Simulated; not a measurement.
Input file:

```yaml
crystal:
  lattice:
    - [-3.0212119839, 3.0212119839, 4.8514229674]
    - [3.0212119839, -3.0212119839, 4.8514229674]
    - [3.0212119839, 3.0212119839, -4.8514229674]
  atoms:
    - { symbol: Ge, position: [0.75, 0.25, 0.5] }
    - { symbol: Ge, position: [0.0, 0.0, 0.0] }
    - { symbol: Se, position: [0.6400250776, 0.625, 0.5150250776] }
    - { symbol: Se, position: [0.375, 0.8900250776, 0.0150250776] }
    - { symbol: Se, position: [0.875, 0.3599749224, 0.9849749224] }
    - { symbol: Se, position: [0.1099749224, 0.125, 0.4849749224] }
basis:
  ecutwfc: 420
kpoints:
  mp_grid: { grid: [6, 6, 6] }
  band_path:
    path:
      - [[0.0, 0.0, 0.0], [0.0, 0.0, 0.5], [0.25, 0.25, 0.25], [0.0, 0.5, 0.0], [0.0, 0.0, 0.0], [0.5, 0.5, -0.5], [0.34695364, 0.65304636, -0.34695364]]
      - [[-0.34695364, 0.34695364, 0.34695364], [0.0, 0.0, 0.0]]
      - [[0.0, 0.0, 0.5], [-0.19390728, 0.19390728, 0.5]]
      - [[0.5, 0.5, -0.19390728], [0.5, 0.5, -0.5]]
    npoints: 10
hamiltonian:
  xc: pbe
scf:
  occupations: { method: gaussian, width: 0.02 }
output:
  forces: true
  stress: true
  eigenvalues: true
  populations: true
  dos: { projected: true, de: 0.02 }
  bader: false
  write_density: true
  write_potential: true
  elf: true
  volumetric_format: npy
magnetization:
  noncollinear: true
  spin_orbit: true
```

Command:
```bash
dft run input.yaml --threads 1 --pin off --max-ram 2560MiB --backend cpu --events-out ev --progress --plain --runs-dir out
```

All numbers below come from an electronic-structure code, DFT PBE, spin-orbit coupling, plane waves, PAW.

Abridged output:

```
Pseudopotentials: kind: paw_fr
Pseudopotential: Ge, paw_fr, valence charge 14, recommended cutoff 420 eV (normal)#standard-fr
Pseudopotential: Se, paw_fr, valence charge 16, recommended cutoff 420 eV (normal)#standard-fr
Functional definition: PBE
non-collinear run that drives no moment, with spin-orbit: no starting moment large enough to seed its density (crystal.atoms[].spin), no starting occupations that ask for one, no magnetisation constraint and no magnetic field, so the semilocal B_xc is pinned to zero
Crystal: 6 atoms, lattice volume = 177.130 Å³
Basis set: ecut = 420 eV, 3441 PW (Γ), exchange–correlation on 90×90×90 points (8 copies of the dense FFT grid, shifted against one another)
Bands: 112, of which v1, the nominal top of the filled ones, is band 92 counted from 1 (91 counted from 0)
Symmetry: 8 space group operations + 8 with time reversal
Magnetic group: BNS 122.334 (UNI 994), of the structure as read, at distance tolerance 5.6e-5 Å
k-points: 30 of 216 (time reversal used)
Projection manifold: j_resolved (fully-relativistic pseudo-atomic orbitals)
Initial density: superposition of atomic densities (chi_scale 0.1, normalization cell, long waves kept (reshape's long-wave potential 0.03 eV rms))
Initial wavefunctions: pseudopotential atomic-orbital guess
Functional: x = pbe(κ = 0.804, μ = 0.21951497), c = pbe(β = 0.06672455)
SCF iter   1: F=—  HF=-30469.309875 eV  |F-HF|=—  |Δ(HF+E_count)|=         —  Δρ=3.49e-2  dr2=2.12e0  dr2_m=0.00e0 (ungated) ethr=3.10e-3  |M|=0.00e0 ∫|m|=0.00e0 μB  |m|>n=0.0e0 m-floor=0.0e0 τ_xc=0.0e0  β_m=0.30  ⟨swp⟩=6.9  Hψ=13987  notcnv=0  defer=158
spin=Noncollinear: Resta preconditioning applied to the charge; magnetization (m_x, m_y, m_z) channels mix plain (no charge-response kernel on spin).
SCF iter   2: F=—  HF=-30468.945923 eV  |F-HF|=—  |Δ(HF+E_count)|=   3.64e-1  Δρ=2.42e-2  dr2=9.05e-1  dr2_m=0.00e0 (ungated) ethr=2.31e-3  |M|=0.00e0 ∫|m|=0.00e0 μB  |m|>n=0.0e0 m-floor=0.0e0 τ_xc=0.0e0  β_m=0.57  ⟨swp⟩=2.0  Hψ=4008  notcnv=0  defer=462
SCF iter   3: F=—  HF=-30468.700020 eV  |F-HF|=—  |Δ(HF+E_count)|=   2.46e-1  Δρ=6.12e-3  dr2=5.29e-2  dr2_m=0.00e0 (ungated) ethr=9.84e-4  |M|=0.00e0 ∫|m|=0.00e0 μB  |m|>n=0.0e0 m-floor=0.0e0 τ_xc=0.0e0  β_m=0.60  ⟨swp⟩=2.2  Hψ=3648  notcnv=0  defer=462
SCF iter   4: F=—  HF=-30468.694085 eV  |F-HF|=—  |Δ(HF+E_count)|=   5.93e-3  Δρ=1.39e-3  dr2=4.53e-3  dr2_m=0.00e0 (ungated) ethr=5.75e-5  |M|=0.00e0 ∫|m|=0.00e0 μB  |m|>n=0.0e0 m-floor=0.0e0 τ_xc=0.0e0  β_m=0.72  ⟨swp⟩=2.1  Hψ=4601  notcnv=0  defer=462
SCF iter   5: F=—  HF=-30468.697316 eV  |F-HF|=—  |Δ(HF+E_count)|=   3.23e-3  Δρ=4.58e-4  dr2=3.91e-4  dr2_m=0.00e0 (ungated) ethr=4.92e-6  |M|=0.00e0 ∫|m|=0.00e0 μB  |m|>n=0.0e0 m-floor=0.0e0 τ_xc=0.0e0  β_m=0.86  ⟨swp⟩=2.0  Hψ=3858  notcnv=0  defer=462
SCF iter   6: F=—  HF=-30468.698033 eV  |F-HF|=—  |Δ(HF+E_count)|=   7.17e-4  Δρ=8.77e-5  dr2=1.11e-5  dr2_m=0.00e0 (ungated) ethr=4.25e-7  |M|=0.00e0 ∫|m|=0.00e0 μB  |m|>n=0.0e0 m-floor=0.0e0 τ_xc=0.0e0  β_m=0.84  ⟨swp⟩=2.0  Hψ=4502  notcnv=0  defer=462
SCF iter   7: F=—  HF=-30468.698091 eV  |F-HF|=—  |Δ(HF+E_count)|=   5.75e-5  Δρ=3.69e-5  dr2=2.39e-6  dr2_m=0.00e0 (ungated) ethr=1.21e-8  |M|=0.00e0 ∫|m|=0.00e0 μB  |m|>n=0.0e0 m-floor=0.0e0 τ_xc=0.0e0  β_m=0.83  ⟨swp⟩=2.0  Hψ=6120  notcnv=0  defer=462
SCF iter   8: F=—  HF=-30468.698096 eV  |F-HF|=—  |Δ(HF+E_count)|=   5.46e-6  Δρ=9.87e-6  dr2=1.66e-7  dr2_m=0.00e0 (ungated) ethr=2.60e-9  |M|=0.00e0 ∫|m|=0.00e0 μB  |m|>n=0.0e0 m-floor=0.0e0 τ_xc=0.0e0  β_m=0.89  ⟨swp⟩=2.0  Hψ=5658  notcnv=0  defer=462
SCF iter   9: F=-30468.698096 eV  HF=-30468.698096 eV  |F-HF|=3.80e-8  |Δ(HF+E_count)|=   4.10e-7  Δρ=2.51e-6  dr2=1.40e-8  dr2_m=0.00e0 (ungated) ethr=1.09e-10  |M|=0.00e0 ∫|m|=0.00e0 μB  |m|>n=0.0e0 m-floor=0.0e0 τ_xc=0.0e0  ⟨swp⟩=14.7  Hψ=24246  notcnv=0
SCF 1 converged in 9 iterations: F = -30468.698096 eV  dr2 = 1.40e-8
SCF converged after 9 iterations
Magnetization: |M| = 0.0000 μB, M = (+0.0000, +0.0000, +0.0000) μB
Absolute magnetization: 0.0000 μB (∫|m|)
  site 0: m = (+0.0000, +0.0000, +0.0000) μB, |m| = 0.0000 μB  (R = 0.99 Å)
  site 1: m = (+0.0000, +0.0000, +0.0000) μB, |m| = 0.0000 μB  (R = 0.99 Å)
  site 2: m = (+0.0000, +0.0000, +0.0000) μB, |m| = 0.0000 μB  (R = 0.99 Å)
  site 3: m = (+0.0000, +0.0000, +0.0000) μB, |m| = 0.0000 μB  (R = 0.99 Å)
  site 4: m = (+0.0000, +0.0000, +0.0000) μB, |m| = 0.0000 μB  (R = 0.99 Å)
  site 5: m = (+0.0000, +0.0000, +0.0000) μB, |m| = 0.0000 μB  (R = 0.99 Å)
Free energy (F): -30468.698096 eV
Harris-Foulkes:  -30468.698096 eV  (|F-HF|=3.80e-8)
Internal energy: -30468.698096 eV  (E = F + TS)
E sigma→0 (E₀):  -30468.698096 eV
Fermi energy:    5.780721 eV
--- Per-component energies (eV) ---
  E_band       = -2084.172112
  E_kinetic    = 691.457504
  E_local      = -16722.834219  (includes V_loc(G=0)·N_el)
  E_nonlocal   = -1541.887854
  E_hartree    = 7880.658135
  E_xc         = -564.779736
  E_vxc        = -517.473736  (∫ρ·V_xc dr)
  E_paw        = -11689.333525  (= ΣΔE_a)
  E_vpaw       = 245.253171  (= ΣTr[D̂ρ^β])
  E_aug_tail   = -0.001686  (compensation charges beyond the density's cutoff)
  E_ewald      = -8521.976716
  E_smearing   =  0.000000  (= −TS)
--- Forces (eV/Å), atoms counted from 1 ---
  atom   1  Ge     0.00000000     0.00000000     0.00000000
  atom   2  Ge     0.00000000     0.00000000     0.00000000
  atom   3  Se     0.00000000    -0.00518013     0.00000000
  atom   4  Se    -0.00518013     0.00000000     0.00000000
  atom   5  Se     0.00518013     0.00000000     0.00000000
  atom   6  Se     0.00000000     0.00518013     0.00000000
--- Stress (GPa, compression-positive) ---
        0.077261       0.000000       0.000000
        0.000000       0.077261       0.000000
        0.000000       0.000000       0.000948
  P = ⅓ Tr σ = 0.0518 GPa (0.518 kbar)
--- Band table (eV; the first three rows and the last of 30) ---
  k-point 0: bands = ["-42.5859", "-42.5859", "-42.5858", "-42.5858", "-42.5857", "-42.5857", "-42.5856", "-42.5856", "-42.4155", "-42.4155", "-42.4155", "-42.4155", "-42.4155", "-42.4155", "-42.4154", "-42.4154", "-41.7217", "-41.7217", "-41.7216", "-41.7216", "-41.7216", "-41.7216", "-41.7213", "-41.7213", "-41.5818", "-41.5818", "-41.5818", "-41.5818", "-41.5817", "-41.5817", "-41.5817", "-41.5817", "-41.5022", "-41.5022", "-41.5021", "-41.5021", "-41.5021", "-41.5021", "-41.5020", "-41.5020", "-20.0365", "-20.0365", "-20.0349", "-20.0349", "-20.0322", "-20.0322", "-20.0290", "-20.0290", "-19.4659", "-19.4659", "-19.4615", "-19.4615", "-19.4457", "-19.4457", "-19.4452", "-19.4452", "-19.4 ...
  k-point 1: bands = ["-42.5859", "-42.5859", "-42.5858", "-42.5858", "-42.5857", "-42.5857", "-42.5857", "-42.5856", "-42.4155", "-42.4155", "-42.4155", "-42.4155", "-42.4155", "-42.4155", "-42.4154", "-42.4154", "-41.7217", "-41.7217", "-41.7216", "-41.7216", "-41.7216", "-41.7215", "-41.7214", "-41.7213", "-41.5819", "-41.5818", "-41.5818", "-41.5818", "-41.5818", "-41.5817", "-41.5817", "-41.5817", "-41.5022", "-41.5022", "-41.5021", "-41.5021", "-41.5021", "-41.5021", "-41.5020", "-41.5020", "-20.0368", "-20.0358", "-20.0348", "-20.0347", "-20.0326", "-20.0317", "-20.0294", "-20.0292", "-19.4668", "-19.4641", "-19.4630", "-19.4603", "-19.4467", "-19.4459", "-19.4454", "-19.4443", "-19.4 ...
  k-point 2: bands = ["-42.5859", "-42.5859", "-42.5858", "-42.5858", "-42.5857", "-42.5857", "-42.5857", "-42.5857", "-42.4155", "-42.4155", "-42.4155", "-42.4155", "-42.4155", "-42.4155", "-42.4155", "-42.4154", "-41.7217", "-41.7216", "-41.7216", "-41.7216", "-41.7216", "-41.7215", "-41.7214", "-41.7213", "-41.5819", "-41.5818", "-41.5818", "-41.5818", "-41.5818", "-41.5818", "-41.5817", "-41.5817", "-41.5022", "-41.5022", "-41.5021", "-41.5021", "-41.5021", "-41.5021", "-41.5021", "-41.5020", "-20.0366", "-20.0351", "-20.0350", "-20.0344", "-20.0323", "-20.0315", "-20.0303", "-20.0300", "-19.4668", "-19.4645", "-19.4620", "-19.4598", "-19.4475", "-19.4464", "-19.4458", "-19.4444", "-19.4 ...
  k-point 29: bands = ["-42.5858", "-42.5858", "-42.5858", "-42.5858", "-42.5857", "-42.5857", "-42.5857", "-42.5857", "-42.4155", "-42.4155", "-42.4155", "-42.4155", "-42.4154", "-42.4154", "-42.4154", "-42.4154", "-41.7216", "-41.7216", "-41.7216", "-41.7216", "-41.7215", "-41.7215", "-41.7215", "-41.7215", "-41.5818", "-41.5818", "-41.5818", "-41.5818", "-41.5818", "-41.5818", "-41.5818", "-41.5818", "-41.5022", "-41.5022", "-41.5022", "-41.5022", "-41.5020", "-41.5020", "-41.5020", "-41.5020", "-20.0354", "-20.0354", "-20.0354", "-20.0354", "-20.0309", "-20.0309", "-20.0309", "-20.0309", "-19.4635", "-19.4635", "-19.4635", "-19.4635", "-19.4454", "-19.4454", "-19.4454", "-19.4454", "-19. ...
--- Löwdin populations: 6 sites ---
  site symbol q [e]
     0     Ge     13.5703
     1     Ge     13.5703
     2     Se     16.1453
     3     Se     16.1453
     4     Se     16.1453
     5     Se     16.1453
  spilling = 0.003024 (of n_electrons = 92.000000)
```

The calculation finished and met its thresholds.

The run took 13 min on 1 thread of AMD EPYC (Zen 3) (shared host), peak memory 2.2 GiB.